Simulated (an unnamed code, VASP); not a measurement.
**Si24O47 (V_O) in two plane-wave programs**

Aim: how closely do two programs agree when they are given the same cell, functional and k mesh? The cell is taken from a series of runs on this material, whose earlier steps may have relaxed, scaled, displaced or heated it; both programs get it as it stands.

Method: plane waves, with VASP 6.6.1 beside it; PBEsol, in the unnamed code.

**1. The starting structure**

The cell holds 71 atoms: 24 Si and 47 O. Cell: a = 9.896 Å, b = 9.896 Å, c = 10.882 Å, α = 90.0°, β = 90.0°, γ = 120.0°. It derives from SiO2 (SiO2 (P3_221)). Nearest the centre at fractional (0.293, 0.428, 0.441): Si9 at 1.24 Å, Si5 at 1.42 Å, O39 at 2.13 Å, O34 at 2.41 Å, O41 at 2.45 Å, O32 at 2.46 Å, O25 at 2.55 Å, O27 at 2.72 Å.

As a file:

```xyz
71
Lattice="9.8960 0.0000 0.0000 -4.9480 8.5702 0.0000 0.0000 0.0000 10.8825" Properties=species:S:1:pos:R:3 pbc="T T T"
Si    8.7246    2.0164    1.8317
Si    1.3039    2.2235   10.8779
Si   -2.5679    8.4971    3.5851
Si    8.6827    2.0445    7.2112
Si    1.2299    2.3911    5.2486
Si   -2.6084    8.5376    9.0513
Si    6.2239    6.3114    1.7700
Si   -1.1425    6.5273    0.0017
Si    0.1211    4.0134    3.8031
Si    6.2610    6.2708    7.2436
Si   -1.0793    6.4426    5.4922
Si   -0.1139    4.2771    9.0547
Si    3.7906    1.9978    1.8044
Si    6.2728    2.3370    0.0108
Si    2.3151    8.5588    3.6210
Si    3.6205    2.0974    7.1914
Si    6.1500    2.2651    5.4093
Si    7.3311    0.0530    9.0936
Si    1.3443    6.1961    1.8978
Si    3.7589    6.5559   10.8725
Si    4.7627    4.3005    3.5954
Si    1.3364    6.3645    7.3065
Si    3.7950    6.5833    5.4319
Si    4.7545    4.2965    9.0512
O    -0.9870    3.0616    3.0605
O     0.2704    1.7470    1.1482
O     1.5274    1.0986    4.2980
O     2.7622    2.4782    0.6482
O     3.3273    0.5812    2.4382
O    -1.0595    3.1534    8.3824
O     0.8250    3.6126   10.1980
O     0.1600    1.8900    6.3792
O     1.3747    1.0558    9.7595
O     2.5987    2.7330    6.0861
O     3.1126    0.6867    7.8163
O    -3.6151    7.4577    2.9149
O    -1.6259    7.6892    4.6232
O    -2.2073    6.0717    1.1350
O    -0.7504    5.1288    4.6053
O     0.2879    6.6568    0.7509
O     0.9713    4.7870    2.6286
O    -3.5418    7.3633    8.4393
O    -1.5737    7.9235   10.1583
O    -2.1705    6.0085    6.6108
O    -1.0699    5.3922    9.7291
O     0.2893    6.9314    6.2078
O     0.8214    4.9495    7.9086
O     3.8219    3.1360    2.9679
O     5.7276    3.6732    4.7330
O     5.2572    1.7907    1.1529
O     6.3057    1.1263    4.2628
O     7.7089    2.6233    0.7132
O     8.1494    0.6169    2.4145
O     3.8049    3.1479    8.4162
O     5.6983    3.7019   10.2344
O     5.0315    1.7799    6.4703
O     6.4117    1.2337    9.7100
O     7.5378    2.5223    6.1818
O     8.2848    0.6309    7.9095
O     1.3995    7.3598    3.0306
O     3.3030    7.9815    4.7766
O     2.7880    6.0218    1.1771
O     3.8258    5.4390    4.2732
O     5.2390    6.7970    0.5870
O     5.6910    4.9287    2.4237
O     1.4284    7.4634    8.4911
O     3.2715    7.9835   10.2859
O     2.7738    6.1112    6.6034
O     3.8062    5.4559    9.6766
O     5.2672    6.8022    6.0717
O     5.6939    4.8875    7.8671
```

**2. The unnamed code: single point, PBEsol, pair 1**

The unnamed code runs on its default PAW (the set named soft_2) files.

With cell and atoms fixed, the geometry can't cause a difference; cores, projectors, grids and the points listed under the comparison can.

Input file input.yaml:

```yaml
crystal:
  checkpoint: "../q0.relax.run"
  host: checkpoint
basis:
  ecutwfc: 420
  xc_grid: 2
hamiltonian:
  xc: pbesol
kpoints:
  mp_grid: { grid: [2, 2, 2], shift: [0.5, 0.5, 0.5] }
scf:
  occupations: { method: fermi_dirac, width: 0.01 }
  max_iter: 80
output:
  forces: true
  eigenvalues: true
  charged_corrections:
    epsilon: [2.49, 2.49, 2.52]
    static_epsilon: [4.62, 4.62, 4.85]
    defect_position: [0.293451, 0.427731, 0.440576]
  eigenstates: { localisation: true }
  populations: true
  band_densities: [{ bands: [v1, v1] }, { bands: [c1, c1] }]
  write_density: true
  write_potential: true
  volumetric_format: npy
checkpoint:
  read: "../q0.relax.run"
  write: "../q0.point.run"
  compress: false
  write_wavefunctions: false
  write_every: 100000
```

The run is started by

```bash
dft run input.yaml --threads 8 --pin off --max-ram 22609MiB --backend cpu --events-out ev --progress --plain --runs-dir out
```

Numbers of over 12 decimals in the logs are rounded to 6 here.

Log:

```text
crystal.checkpoint: the structure is that of <dir>, a `relax` run, at its step 8: its result, under pbesol at a charge of 0 e; 71 atoms read, 0 with a starting moment; crystal.structure_sha256 for this input is
Engine: dft, aarch64-unknown-linux-gnu
Pseudopotentials: kind: paw
Pseudopotential: Si, paw, valence charge 4, recommended cutoff 420 eV (normal), Si.paw
Pseudopotential: O, paw, valence charge 6, recommended cutoff 420 eV (normal), O.paw
Functional definition: PBEsol
  exchange = pbesol_x
  correlation = pbesol_c
Crystal: 71 atoms, lattice volume = 922.944 Å³
Basis set: ecut = 420 eV, 18049 PW (Γ), exchange–correlation on 144×144×150 points (8 copies of the dense FFT grid, shifted against one another)
Bands: 260, of which v1, the nominal top of the filled ones, is band 189 counted from 1 (188 counted from 0)
Symmetry: 1 space group operations
Space group: P1 (ITA 1), of the structure as read, at distance tolerance 9.7e-5 Å
k-points: 4 of 8 (time reversal used)
Non-local potential: Si, projectors of the file, l = 0: 2, l = 1: 2, l = 2: 2
Non-local potential: O, projectors of the file, l = 0: 2, l = 1: 2, l = 2: 1
PAW form: soft (Blöchl's): semilocal exchange-correlation on the pseudo side does not see the compensation charge
PAW frozen core: Si, regenerated for the run's functional, and the local potential with it (the file was generated under x = pbe(κ = 0.804, μ = 0.219515), c = pbe(β = 0.066725))
PAW frozen core: O, regenerated for the run's functional, and the local potential with it (the file was generated under x = pbe(κ = 0.804, μ = 0.219515), c = pbe(β = 0.066725))
PAW one-centre angular grid: Si, 110 points (default); XC on 64 Gauss nodes
PAW one-centre angular grid: O, 110 points (default); XC on 64 Gauss nodes
Initial density: read from a saved state, or passed on in memory by an earlier SCF of this step, an earlier step, the calling program or the single point that the run made first
Stability of the state it starts from, as read at its close in the unpolarized treatment: not read negative (Ritz values of 1 − χ₀K, real part plus size of imaginary part, from 1.0 to 1.3, by its mixing steps under no symmetry)
Initial wavefunctions: pseudopotential atomic-orbital guess — the wavefunctions supplied were not used: k-point sampling differs
Functional: x = pbesol(κ = 0.804, μ = 0.123457), c = pbesol(β = 0.046)
iter 1 solved again at ethr=4.03e-7 eV; its pass at ethr=3.10e-3 eV (dr2=1.52e-3 eV) is discarded
SCF iter   1: F=—  HF=-41355.122378 eV  |F-HF|=—  |Δ(HF+E_count)|=         —  Δρ=1.02e-4  dr2=3.08e-5  ethr=4.03e-7  ⟨swp⟩=6.0  Hψ=8349  notcnv=0
preconditioner: auto → Resta (q_TF=auto, 2.351 Å⁻¹)  ε∞=3.1  [insulator: Δε(μ)=5.668 eV  Ē_g=16.517 eV  σ=0.010 eV  W_gap=1.00  n_scr=212 (ndim 8)  ℏωp=23.8 eV  f_vac=0.114  D(μ)=0.00/eV (n_scr^D=0)  ε∞_Penn≈3.1]
SCF iter   2: F=—  HF=-41355.121170 eV  |F-HF|=—  |Δ(HF+E_count)|=   1.21e-3  Δρ=4.76e-5  dr2=6.07e-6  ethr=8.14e-9  ⟨swp⟩=2.0  Hψ=1567  notcnv=0
SCF iter   3: F=—  HF=-41355.121170 eV  |F-HF|=—  |Δ(HF+E_count)|=   6.76e-8  Δρ=1.11e-5  dr2=8.37e-7  ethr=1.61e-9  ⟨swp⟩=2.2  Hψ=1676  notcnv=0
SCF iter   4: F=-41355.121170 eV  HF=-41355.121170 eV  |F-HF|=2.81e-8  |Δ(HF+E_count)|=   1.08e-7  Δρ=2.52e-6  dr2=5.36e-8  ethr=2.65e-11  ⟨swp⟩=9.0  Hψ=7124  notcnv=0
SCF 1 converged in 4 iterations: F = -41355.121170 eV  dr2 = 5.36e-8
  greatest PAW one-centre occupation: 0.862 electrons in one spin orbital (limit 2), on the O atom at site 33 (counted from 0), in its partial waves of l = 0
SCF converged after 4 iterations
Free energy (F): -41355.121170 eV
Harris-Foulkes:  -41355.121170 eV  (|F-HF|=2.81e-8)
Internal energy: -41355.121170 eV  (E = F + TS)
E sigma→0 (E₀):  -41355.121170 eV
Fermi energy:    5.501504 eV
--- Per-component energies (eV) ---
  E_band       = -1712.307887
  E_kinetic    = 9434.682951
  E_local      = -23496.197277  (includes V_loc(G=0)·N_el)
  E_nonlocal   = 2854.287961
  E_hartree    = 8421.518872
  E_xc         = -4760.567019
  E_vxc        = -5549.748537  (∫ρ·V_xc dr)
  E_paw        = -19187.065740  (= ΣΔE_a)
  E_vpaw       = -1798.482594  (= ΣTr[D̂ρ^β])
  E_aug_tail   = 0.121815  (compensation charges beyond the density's cutoff)
  E_ewald      = -14624.318720
  E_core_change = 2.415987  (= ΣΔE_core)
  E_smearing   = -0.000000  (= −TS)
  E_closure    = 0.000000  (closes the sum)
  Σ components = -41355.121170   (vs F -41355.121170, Δ=0.00e0)
--- Forces (eV/Å), atoms counted from 1 ---
  atom   1  Si    -0.00182287    -0.00303667     0.00319514
  atom   2  Si    -0.00161741    -0.00080455    -0.00131636
  atom   3  Si    -0.00065741    -0.00525924    -0.00227093
  atom   4  O     -0.00582446     0.00365545    -0.00047178
  atom   5  O      0.00229366    -0.00251389    -0.00345875
  atom   6  O     -0.00492716     0.00066280     0.00617695
  atom   7  O      0.00037470    -0.00002857    -0.00007323
[...]
k-point 2: bands = [... 185 lower, 2.1315, 2.1632, 2.2011, 2.6576, 8.3321, 8.8185, 8.9303, 9.4633, ... 67 higher]
  k-point 3: bands = [... 185 lower, 2.1442, 2.1604, 2.1920, 2.6564, 8.3439, 8.8889, 8.9947, 9.1880, ... 67 higher]
--- Löwdin populations: 71 sites ---
  site symbol       q [e]
     0     Si      2.2401
     1     Si      2.2351
     2     Si      2.2383
     3      O      6.7677
     4      O      6.7751
     5      O      6.7698
     6      O      6.7746
     7      O      6.7735
     8     Si      2.2368
     9     Si      2.6497
    10     Si      2.2343
    11      O      6.7757
    12      O      6.7739
    13      O      6.7668
    14      O      6.7744
    15      O      6.7645
    16      O      6.7739
    17     Si      2.2337
    18     Si      2.2331
    19     Si      2.6324
    20      O      6.7745
    21      O      6.7732
    22      O      6.7752
    23      O      6.7687
[...]
63     Si      2.2370
    64     Si      2.2344
    65      O      6.7742
    66      O      6.7724
    67      O      6.7743
    68      O      6.7731
    69      O      6.7720
    70      O      6.7739
  spilling = 0.013747 (of n_electrons = 378.000000)
--- Band densities, each state counted as filled ---
  window                                       electrons  max residual (eV)  cut levels
  bands: [v1, v1]                               2.000000             2.9e-9           0
  bands: [c1, c1]                               2.000000             8.5e-5           0
```

The job ended after 69 s (8 threads of Arm Neoverse V2, shared host; peak memory 4.2 GiB).

Reading the cycles: dr2 is the Hartree energy of the density residual (eV), the measure of convergence; HF is the Harris–Foulkes estimate of the energy, which meets the free energy F at convergence.

**3. VASP: single point, PBEsol, pair 1**

The same cell, functional, mesh and smearing now go to VASP, with its own data sets.

Lines of VASP's logs that name or quote its potential files are left out.

Input file INCAR:

```
SYSTEM = Si24O47
PREC = Accurate
ENCUT = 520
EDIFF = 1E-06
NELM = 120
ISMEAR = -1
SIGMA = 0.01
LREAL = Auto
ALGO = Normal
GGA = PS
NBANDS = 240
LORBIT = 11
LWAVE = .FALSE.
LCHARG = .FALSE.
ISIF = 2
ISYM = 0
LASPH = .TRUE.
GGA_COMPAT = .FALSE.
EFERMI = MIDGAP
KPAR = 4
```

Input file POSCAR:

```
Si24O47
1.0
    9.8959733380      0.0000000000      0.0000000000
   -4.9479866690      8.5701643059      0.0000000000
    0.0000000000      0.0000000000     10.8824784213
Si O
24 47
Direct
    0.9992706854      0.2352855353      0.1683131305
    0.2614827627      0.2594430838      0.9995760654
    0.2362525278      0.9914778636      0.3294377723
    0.9966752081      0.2385567097      0.6626457024
    0.2637785057      0.2790009086      0.4822964108
    0.2345228540      0.9962027284      0.8317317312
    0.9971561325      0.7364373791      0.1626466820
    0.2653647946      0.7616251166      0.0001529440
    0.2463805320      0.4682959310      0.3494678795
    0.9985347436      0.7317029818      0.6656174455
    0.2668123137      0.7517522245      0.5046838234
    0.2380269062      0.4990659265      0.8320434629
    0.4996003501      0.2331088966      0.1658060803
    0.7702215205      0.2726873153      0.0009962856
    0.7332825954      0.9986760940      0.3327328448
    0.4882195022      0.2447349343      0.6608218262
    0.7536129918      0.2642952081      0.4970687269
    0.7439039396      0.0061815257      0.8356218539
    0.4973340764      0.7229880001      0.1743928701
    0.7623297651      0.7649716629      0.9990875748
    0.7321762212      0.5017933640      0.3303833040
    0.5063628136      0.7426339670      0.6714022497
    0.7675750069      0.7681623322      0.4991419905
    0.7311110859      0.5013332039      0.8317207712
    0.0788867863      0.3572429675      0.2812352337
    0.1292500014      0.2038460251      0.1055067493
    0.2184356397      0.1281855934      0.3949423691
    0.4237101076      0.2891644712      0.0595658042
    0.3701374707      0.0678204091      0.2240462510
    0.0769122088      0.3679553582      0.7702678961
    0.2941397302      0.4215358120      0.9370990328
    0.1264310629      0.2205291029      0.5861877223
    0.2005120853      0.1231948295      0.8968045327
    0.4220501904      0.3188959455      0.5592575328
    0.3545994586      0.0801252059      0.7182485431
    0.0697881643      0.8701883245      0.2678544069
    0.2843047219      0.8972114848      0.4248294977
    0.1311894576      0.7084709336      0.1042954077
    0.2233976961      0.5984493852      0.4231847048
    0.4174631792      0.7767402019      0.0689981708
    0.3774310071      0.5585666870      0.2415417646
    0.0716805250      0.8591742307      0.7754945365
    0.3032484721      0.9245500966      0.9334572137
    0.1312125327      0.7010947958      0.6074708434
    0.2064807300      0.6291852264      0.8940125973
    0.4336242685      0.8087830408      0.5704421376
    0.3717681926      0.5775261310      0.7267277924
    0.5691637501      0.3659148355      0.2727222686
    0.7930823934      0.4286089219      0.4349233785
    0.6357238440      0.2089482513      0.1059431805
    0.7029135404      0.1314255256      0.3917138101
    0.9320385951      0.3060960272      0.0655347418
    0.8594996953      0.0719829691      0.2218709428
    0.5681484960      0.3673127933      0.7733716803
    0.7917995933      0.4319535197      0.9404452629
    0.6122819248      0.2076914077      0.5945595602
    0.7198876658      0.1439475044      0.8922591495
    0.9088534466      0.2943059965      0.5680465867
    0.8739931294      0.0736136559      0.7268080252
    0.5708084309      0.8587670518      0.2784798365
    0.7994228393      0.9313078135      0.4389219658
    0.6330532409      0.7026511331      0.1081609932
    0.7039245838      0.6346427082      0.3926703502
    0.9259596547      0.7931035787      0.0539430020
    0.8626364232      0.5750994138      0.2227135373
    0.5797694728      0.8708600491      0.7802517343
    0.7963611161      0.9315499755      0.9451804315
    0.6368328246      0.7130771330      0.6067937949
    0.7029335079      0.6366199046      0.8891878029
    0.9291141913      0.7937106102      0.5579328240
    0.8605205631      0.5702932991      0.7229158362
```

Input file KPOINTS:

```
Points of the shifted mesh
8
Reciprocal
 0.2500000000  0.2500000000  0.2500000000 1
 0.2500000000  0.2500000000  0.7500000000 1
 0.2500000000  0.7500000000  0.2500000000 1
 0.2500000000  0.7500000000  0.7500000000 1
 0.7500000000  0.2500000000  0.2500000000 1
 0.7500000000  0.2500000000  0.7500000000 1
 0.7500000000  0.7500000000  0.2500000000 1
 0.7500000000  0.7500000000  0.7500000000 1
```

The projector-augmented-wave data sets are Si and O (PBE family, release 64).

The run is started by

```bash
mpirun -np 8 vasp_std
```

Log:

```text
[banner, memory and clock lines left out]
running    8 mpi-ranks, on    1 nodes
[...]
|                                                                             |
|           W    W    AA    RRRRR   N    N  II  N    N   GGGG   !!!           |
|           W    W   A  A   R    R  NN   N  II  NN   N  G    G  !!!           |
|           W    W  A    A  R    R  N N  N  II  N N  N  G       !!!           |
|           W WW W  AAAAAA  RRRRR   N  N N  II  N  N N  G  GGG   !            |
|           WW  WW  A    A  R   R   N   NN  II  N   NN  G    G                |
|           W    W  A    A  R    R  N    N  II  N    N   GGGG   !!!           |
|                                                                             |
|     For optimal performance we recommend to set                             |
|       NCORE = 2 up to number-of-cores-per-socket                            |
|     NCORE specifies how many cores store one orbital (NPAR=cpu/NCORE).      |
|     This setting can greatly improve the performance of VASP for DFT.       |
[...]
|                                                                             |
|     You enforced a specific xc type in the INCAR file but a different       |
|     [... a line on the potential file left out ...]
|     I HOPE YOU KNOW WHAT YOU ARE DOING!                                     |
|                                                                             |

 LDA part: xc-table for (Slater+PW92), standard interpolation
 POSCAR, INCAR and KPOINTS ok, starting setup
[...]
entering main loop
       N       E                     dE             d eps       ncg     rms          rms(c)
DAV:   1     0.241889069703E+04    0.24189E+04   -0.19766E+05  3896   0.146E+03
DAV:   2    -0.445782748323E+03   -0.28647E+04   -0.27992E+04  4592   0.337E+02
DAV:   3    -0.646502303950E+03   -0.20072E+03   -0.19970E+03  4600   0.947E+01
DAV:   4    -0.649828795211E+03   -0.33265E+01   -0.33158E+01  4680   0.129E+01
[...]
DAV:  14    -0.581619934367E+03   -0.26726E-04   -0.42303E-05  4584   0.195E-02    0.164E-02
DAV:  15    -0.581619942463E+03   -0.80961E-05   -0.22096E-05  4320   0.106E-02    0.478E-03
DAV:  16    -0.581619943288E+03   -0.82504E-06   -0.15326E-06  3304   0.390E-03
   1 F= -.58161994E+03 E0= -.58161994E+03  d E =0.000000E+00
```

OUTCAR, selected parts (step 3):

```text
 POSITION                                       TOTAL-FORCE (eV/Angst)
 -----------------------------------------------------------------------------------
      8.72457      2.01644      1.83166         0.001582     -0.016054     -0.002043
      1.30391      2.22347     10.87786         0.003196      0.010789     -0.000756
     -2.56787      8.49713      3.58510        -0.007589     -0.003219      0.014619
      8.68270      2.04447      7.21123         0.001691     -0.010336     -0.003610
      1.22985      2.39108      5.24858        -0.033493      0.060817     -0.057116
     -2.60837      8.53762      9.05130        -0.006803     -0.010002     -0.001232
      6.22395      6.31139      1.77000         0.001593     -0.019453      0.002948
     -1.14247      6.52725      0.00166         0.012957      0.015662      0.000520
      0.12105      4.01337      3.80308         0.034817     -0.047575      0.052502
      6.26102      6.27081      7.24357         0.006295     -0.014292     -0.005051
     -1.07929      6.44264      5.49221        -0.002296      0.009277     -0.010600
     -0.11386      4.27708      9.05470        -0.011704     -0.004372     -0.003490
      3.79061      1.99778      1.80438         0.007147     -0.014267      0.001660
      6.27284      2.33698      0.01084         0.005709      0.014549     -0.004719
[...]
-----------------------------------------------------------------------------------
    total drift:                                0.002875     -0.014820      0.032454

  FREE ENERGIE OF THE ION-ELECTRON SYSTEM (eV)
  ---------------------------------------------------
  free  energy   TOTEN  =      -581.6199432880 eV

  energy  without entropy=     -581.6199432880  energy(sigma->0) =     -581.61994329

[... 2 further parts left out ...]
[key lines of the parts left out:]
E-fermi :   4.1038
```

The run ends at a pressure of 0.22 GPa, with forces up to 0.090 eV/Å.

**4. Comparison**

Known differences besides the potentials themselves: the cutoff is 420 eV in the unnamed code and 520 eV in VASP (PREC = Accurate, projectors in real space); the unnamed code makes its cores anew for this functional, VASP keeps those of its PBE data sets. Total energies have different zeros and are not compared.

The two programs side by side:

| quantity | unnamed code | VASP | difference |
| --- | --- | --- | --- |
| gap on the k mesh (eV) | 5.669 | 5.684 | -0.015 |

The largest component of a force difference here is 62 meV/Å. A gap on the mesh is an upper bound, since the band edges may lie between its points.

(Part 1 of 2 ends here.)

[Lines on the potential files, build, host, timing and source positions are cut from VASP's logs without a mark.]

[Logs are printed without paths, hosts, clocks, repeated set-up lines and the standing remarks that a program may print on its own settings, such as how far it seeks lower states.]

[Hosts, paths, dates, database ids (printed as entryN), source tags and the programs' standing remarks are cut or masked in the printed files.]

[VASP runs that did not converge can be left out without a line of their own.]
